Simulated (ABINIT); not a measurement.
CuO (Tenorite): single point with LDA

The system is CuO (Tenorite).

```xyz
4
Lattice="2.3418 -1.7113 0.0000 2.3418 1.7113 0.0000 -0.8500 0.0000 5.0579" Properties=species:S:1:pos:R:3 pbc="T T T"
Cu    0.7459   -0.8557    2.5289
Cu    1.1709    0.8557    0.0000
O     1.7043    0.2793    3.7934
O     2.1293   -0.2793    1.2645
```

* Program: ABINIT 10.8.3 (patched build)
* Task: single point
* Functional: LDA
* Potentials or basis: PseudoDojo NC SR LDA v0.4.1 standard
* Cutoff: 1034 eV
* k mesh: 8 × 8 × 4
* Occupations: fermi-dirac, width 0.05 eV
* Spin: no spin polarisation

| Quantity | Value |
| --- | --- |
| Largest force | 0.496 eV/Å |
| Band gap on the k mesh | none (metal or under the smearing width) |
| Valence electrons inside the program's atomic spheres | Cu 17.30; O 6.17 |

Forces on the atoms (eV/Å):
```
Cu   0.000  0.000  0.000
Cu   0.000  0.000  0.000
O    0.000 -0.496  0.000
O    0.000  0.496  0.000
```

Levels at points of the mesh, in eV from the Fermi level:
```csv
k point,band 21,band 22,band 23,band 24,band 25,band 26,band 27,band 28,band 29,band 30
"(0.00, 0.00, 0.00)",-2.34,-2.15,-2.09,-1.59,0.21,0.93,1.68,5.90,7.99,13.13
"(0.50, 0.00, 0.00)",-1.98,-1.53,-1.47,-1.34,-0.03,0.23,4.67,6.16,6.80,10.93
"(0.50, 0.50, 0.00)",-2.08,-2.06,-1.67,-1.14,-0.61,1.05,3.19,6.87,8.33,9.80
"(0.00, 0.00, 0.50)",-2.17,-2.17,-1.47,-1.47,0.21,0.21,3.86,3.86,11.50,11.50
"(0.50, 0.00, 0.50)",-2.13,-2.07,-1.67,-1.53,-0.08,0.74,4.96,6.36,7.88,8.39
"(0.50, 0.50, 0.50)",-1.60,-1.60,-1.23,-1.23,-0.44,-0.44,5.06,5.06,8.80,8.80
```

Wall time 4.5 min on 1 thread of Arm Neoverse V1, on a shared host, peak memory 0.17 GiB.

Caveat: the run has no spin polarisation; semilocal functionals often make such compounds metallic where correlation or magnetic order opens a gap, which also shifts bond lengths. With open d or f shells a metallic result of LDA can be an artefact of self-interaction; +U or a hybrid may open a gap.
